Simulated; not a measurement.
## How much do the gradients of Li7NbO6 depend on the method?

Cell: a Materials Project structure (computed, not necessarily an observed phase).

Space group R3:H (No. 146); a = 5.6103, c = 14.7742 Å, γ = 120.00°.

| site | Wyckoff | site symmetry | x | y | z |
| --- | --- | --- | --- | --- | --- |
| Li1 | 9b | 1 | 0.6762 | 0.7220 | 0.4476 |
| Li2 | 9b | 1 | 0.9372 | 0.6206 | 0.5521 |
| Li4 | 3a | 3. | 0.0000 | 0.0000 | 0.6546 |
| Nb | 3a | 3. | 0.0000 | 0.0000 | 0.0002 |
| O9 | 9b | 1 | 0.6460 | 0.7005 | 0.5848 |
| O10 | 9b | 1 | 0.9615 | 0.6189 | 0.4142 |

One atom of each set is listed; the run and its k-mesh use a cell of 14 atoms with edges of 5.89, 5.89, 5.89 Å.

First run. Level of theory: DFT, PBE, plane waves and PAW, scalar-relativistic, 420 eV cutoff, Γ-centred 5×5×5 k-points, Fermi–Dirac smearing 0.02 eV.

```json
{"site": "Li1", "V_zz (10²¹ V/m²)": "-0.15", "η": "0.84"}
{"site": "Li2", "V_zz (10²¹ V/m²)": "-0.18", "η": "0.12"}
{"site": "Li4", "V_zz (10²¹ V/m²)": "0.096", "η": "0.00"}
{"site": "Nb", "V_zz (10²¹ V/m²)": "-1.96", "η": "0.00"}
{"site": "O9", "V_zz (10²¹ V/m²)": "-1.38", "η": "0.55"}
{"site": "O10", "V_zz (10²¹ V/m²)": "0.86", "η": "0.86"}
```

Second run. The same atoms and settings, except that the functional is r2SCAN and the cutoff is 500 eV.

Task: What does the second run give?

Result: 

```json
{"site": "Li1", "V_zz": "-0.15", "η": "0.91", "change of V_zz": "0.00"}
{"site": "Li2", "V_zz": "-0.18", "η": "0.15", "change of V_zz": "0.00"}
{"site": "Li4", "V_zz": "0.10", "η": "0.00", "change of V_zz": "0.00"}
{"site": "Nb", "V_zz": "-2.07", "η": "0.00", "change of V_zz": "-0.11"}
{"site": "O9", "V_zz": "-1.48", "η": "0.56", "change of V_zz": "-0.10"}
{"site": "O10", "V_zz": "0.86", "η": "0.99", "change of V_zz": "0.00"}
```

The largest change of V_zz is on Nb, from -1.96 to -2.07. In per cent, |V_zz| changes by +6 on Nb, 0 to +8 on O (all sites that start above 0.5).

Without spin–orbit coupling (the program notes it for Nb) the gradients can shift by some per cent, and by up to a factor of two, as the program warns. With these PAW files V_zz is typically within 2 to 3 % of all-electron values, but misses above 10 % occur on Li.
For the first run: The largest force is 0.3 eV/Å, so the atoms aren't at the calculated equilibrium and relaxing them would move these values.
For the second run: At this cell the r2SCAN pressure is -6 GPa, so with r2SCAN the cell would shrink if it were relaxed. The entry's cell may itself be off. The largest force is 0.5 eV/Å, so the atoms aren't at the calculated equilibrium and relaxing them would move these values.

Cost: of two timed runs behind this (inputs of 14 atoms), the shorter took 14 s of wall time and the longer 32 s, on one thread of Intel Xeon 6975P-C (Granite Rapids). Launch command: `dft run input.yaml --threads 1 --pin off --max-ram 2560MiB --backend cpu --events-out ev --progress --plain --runs-dir out`. The hosts were shared, so the times are rough. The program was a development build.
